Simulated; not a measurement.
**Property card for VH2**

These are results of an electronic-structure code, DFT PBE, scalar-relativistic, plane waves, PAW, not measurements.

Settings: cutoff 420 eV, Γ-centred mesh 16×16×16 on the computed 3-atom cell, Gaussian smearing of 0.10 eV; no spin polarisation.

The structure is relaxed at this level of theory with its symmetry kept. Whether it is the stable form of this composition wasn't checked.

Space group Fm-3m (No. 225). a = 4.210 Å, b = 4.210 Å, c = 4.210 Å, α = 90.00°, β = 90.00°, γ = 90.00°
```csv
atom,site,symmetry,x,y,z
V,4a,m-3m,0.0000,0.0000,0.0000
H,8c,-43m,0.2500,0.7500,0.7500
```

Problem. Formation energy from the elements' standard states (uncorrected)?

Solution. -0.209 eV/atom.

Problem. Density of states at the Fermi level?

Solution. 1.36 states/eV per cell.

Problem. Löwdin character within 0.5 eV of the Fermi level?

Solution. V 3d 98 %.

Problem. Bulk modulus?

Solution. 175 GPa.

Problem. Its pressure derivative?

Solution. 4.0.

Problem. Bader charges (e)?

Solution. V (1 in the cell) 1.19, H (2 in the cell) -0.59.

A ferromagnetic start lost its moments in a first run, so spin was left out; other magnetic orders weren't tried.

Run times: 11 of the runs behind this took 1.2 to 16 s of wall time each (median 1.6 s), on 1 to 4 threads of AMD EPYC 9R45 (Zen 5), where recorded. For example: PBE single point (8 runs), 1.2 to 16 s each on one thread; PBE cell relaxation, 1.7 s on 4 threads. This isn't a like-for-like benchmark. Some hosts were shared, so the times are rough. The program was a development build.
